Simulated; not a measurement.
ZrPt: what relativity and spin–orbit coupling change

```
CELL_PARAMETERS angstrom
3.36011 0.00000 0.00000
0.00000 3.36011 0.00000
0.00000 0.00000 3.36011
ATOMIC_POSITIONS crystal
Zr 0.50000 0.50000 0.50000
Pt 0.00000 0.00000 0.00000
```

Atoms are numbered in the order listed.

Conventional cell: a = 3.360 Å, b = 3.360 Å, c = 3.360 Å, α = 90.00°, β = 90.00°, γ = 90.00°. Zr (atom 1) is surrounded by 8 Pt at 2.91 Å. Pt (atom 2) is surrounded by 8 Zr at 2.91 Å.

The cell is the one relaxed in the Materials Project (mp-11554), not relaxed further here; entries there can be hypothetical.

One fixed cell is solved with PBE by full-potential LAPW under different relativistic treatments. Pressure is positive in compression.

Settings: a Γ-centred 10×10×10 k mesh, Fermi–Dirac smearing of 0.05 eV, basis error target 1 meV/atom, no spin polarisation.

```tsv
setting	P (GPa)
scalar-relativistic	-0.81
non-relativistic	11.72
with spin–orbit coupling	-1.01
scalar-relativistic, point nuclei	-0.83
```

Timing: 4 timed runs behind this (inputs of 2 atoms) needed 27 s to 4.6 min of wall time each, on one thread of Arm Neoverse V2 (where recorded). Some hosts were shared with other jobs. The program was a development build.
